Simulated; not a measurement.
CsCdCl3:

```
CELL_PARAMETERS angstrom
5.20000 0.00000 0.00000
0.00000 5.20000 0.00000
0.00000 0.00000 5.20000
ATOMIC_POSITIONS crystal
Cs 0.00000 0.00000 0.00000
Cd 0.50000 0.50000 0.50000
Cl 0.50000 0.50000 0.00000
Cl 0.50000 0.00000 0.50000
Cl 0.00000 0.50000 0.50000
```

Base run:

* Program: an electronic-structure code
* Functional: r2SCAN
* Potentials or basis: built-in PAW
* Cutoff: 500 eV (not typed: the program's choice for these potentials)
* k mesh: 5 × 5 × 5
* Occupations: fermi-dirac, width 0.05 eV
* Spin: no spin polarisation

Its results: band gap on the k mesh 2.71 eV, indirect (least direct gap 3.14 eV); pressure 1.3 GPa.

Task: The run is repeated on the same cell with these changes: functional from r2SCAN to LDA; cutoff from 500 eV (not typed: the program's choice for these potentials) to 420 eV (not typed: the program's choice for these potentials). What comes out?

Result: Band gap on the k mesh 1.68 eV, indirect (least direct gap 2.10 eV); pressure -1.9 GPa.

r2SCAN gives the wider gap, since meta-GGAs in the generalised Kohn-Sham scheme recover part of the derivative discontinuity.

Caveats: odd divisions of the mesh miss points on the zone boundary, where band edges often lie, so the gap on the mesh can be too wide; spin-orbit coupling is left out, which moves the levels of the heavy elements; the PAW data sets come from PBE, with cores solved anew for the run's functional, which leaves a small shift of forces and pressure; the density of states is complete only up to the lowest level of the last band computed.

A k mesh can miss the band edges.

Run times: of two timed runs behind this (inputs of 5 atoms), the shorter took 3.9 s of wall time and the longer 7.8 s, on 2 threads of Intel Xeon Platinum 8259CL (Skylake/Cascade Lake). Launch command: `dft run input.yaml --threads 2 --pin off --max-ram 5632MiB --backend cpu --events-out ev --progress --plain --runs-dir out`. The hosts were shared, so the times are rough. The program was a development build.
